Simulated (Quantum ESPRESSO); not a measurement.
NiS, 4 atoms in the cell. The structure is hexagonal, space group P6_3/mmc (No. 194). The conventional cell has a = 3.425 Å, b = 3.425 Å, c = 5.340 Å, α = 90.00°, β = 90.00°, γ = 120.00°. Ni (site symmetry -3m) is surrounded by 6 S at 2.39 Å and 2 Ni at 2.67 Å. S (site symmetry -6m2) has 6 Ni at 2.39 Å as nearest neighbours. 

```yaml
Program: Quantum ESPRESSO 7.5
Task: band structure
Functional: r2SCAN
Potentials_or_basis: SG15 PBE 1.2
Cutoff: 952 eV
Density_cutoff: 3810 eV
k_mesh: 6 × 6 × 4
Occupations: fermi-dirac, width 0.05 eV
Spin: collinear spin, ferromagnetic start
Starting_moments: "[1.0, 1.0, 0.0, 0.0] μB"
Symmetry: off
Mixing_beta: 0.3
Most_SCF_iterations: 120
SCF_threshold: 1e-08 Ry
```

Potentials or basis: SG15 PBE 1.2.

Command:

```bash
$ OMP_NUM_THREADS=1 mpirun -n 4 pw.x -nk 2 -in pw.in > pw.out
$ OMP_NUM_THREADS=1 mpirun -n 4 pw.x -nk 4 -in bands.in > bands.out
```

Hardware: 4 MPI ranks on Arm Neoverse V1, with other jobs on the host.

Problem. How long does it take, and how much memory?

Solution. Wall time 20 min on 4 MPI ranks on Arm Neoverse V1, with other jobs on the host, peak memory 0.64 GiB a rank. Counts: scf iterations 36, k pools 2, bands 36, k points 76, g dense 28913.
